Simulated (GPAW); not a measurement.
Runs of GPAW 26.7.0 on BaPbO3. Symmetry: Pm-3m, No. 221, cubic system. The conventional cell has a = 4.362 Å, b = 4.362 Å, c = 4.362 Å, α = 90.00°, β = 90.00°, γ = 90.00°. Around Pb (site symmetry m-3m) lie 6 O at 2.18 Å. Ba (site symmetry m-3m) is surrounded by 12 O at 3.08 Å. Around O (site symmetry 4/mmm) lie 2 Pb at 2.18 Å. The cell comes from a database or a generator and needn't be the stable form of this composition.

```tsv
task	level	potentials or basis	cell	k mesh	cutoff (eV)	maxiter	convergence	optimizer	fmax	max steps	gap on the mesh (eV)	pressure (GPa)	relaxed volume (Å³/atom)
single point	LDA	the program's PAW data sets (release 1.2.1) made for this functional, pw	as given	5 × 5 × 5	600	120	default	-	-	-	none	-12.9	-
relaxation of cell and atoms	PBEsol+D4	PAW data sets generated in the run's folder for this functional, pw	relaxed	6 × 6 × 6	800	150	density=1e-05 forces=0.0001	BFGS	0.02 eV/Å	60	none	-0.2	15.48
band structure	PBEsol	PAW data sets generated in the run's folder for this functional, pw	as given	6 × 6 × 6	800	150	-	-	-	-	-	-5.9	-
relaxation of cell and atoms	PBEsol+D3(BJ)	PAW data sets generated in the run's folder for this functional, pw	relaxed	6 × 6 × 6	800	150	density=1e-05 forces=0.0001	BFGS	0.02 eV/Å	60	none	0.0	(b)
band structure	r2SCAN	GPAW PAW data sets (gpaw-data 1.2.1), pw	as given	6 × 6 × 6	800	150	-	-	-	-	-	(a)	-
```

Alike in all rows: no spin polarisation; smearing fermi-dirac 0.05 eV.

Problem. Estimate the missing entries.

Solution. (a) -5.3; (b) 15.31.

Caveats: the real-space grid changes only in steps as the cell moves (some runs); pairwise dispersion overbinds metals, which lowers pressure and volume (some runs); the cutoff is short for stress and forces, so pressures can be off by a GPa or more (some runs); the PAW data sets were made with another functional, which shifts forces and pressure a little (some runs).

A k mesh can miss the band edges, and the runs leave out spin-orbit coupling on Ba, Pb.

A gap of «none» marks a metal or a gap under the smearing width.

Not every run made on this cell is shown here.

Wall times with 5 atoms in the input: LDA single point, 14 s; PBEsol+D4 cell relaxation, 5.8 min; PBEsol band structure, 6.4 min; PBEsol+D3(BJ) cell relaxation, 6.7 min; r2SCAN band structure, 15 min. They ran on one thread of various Arm Neoverse and Intel Xeon processors. This isn't a like-for-like benchmark. The hosts were shared with other jobs, which can slow a run.
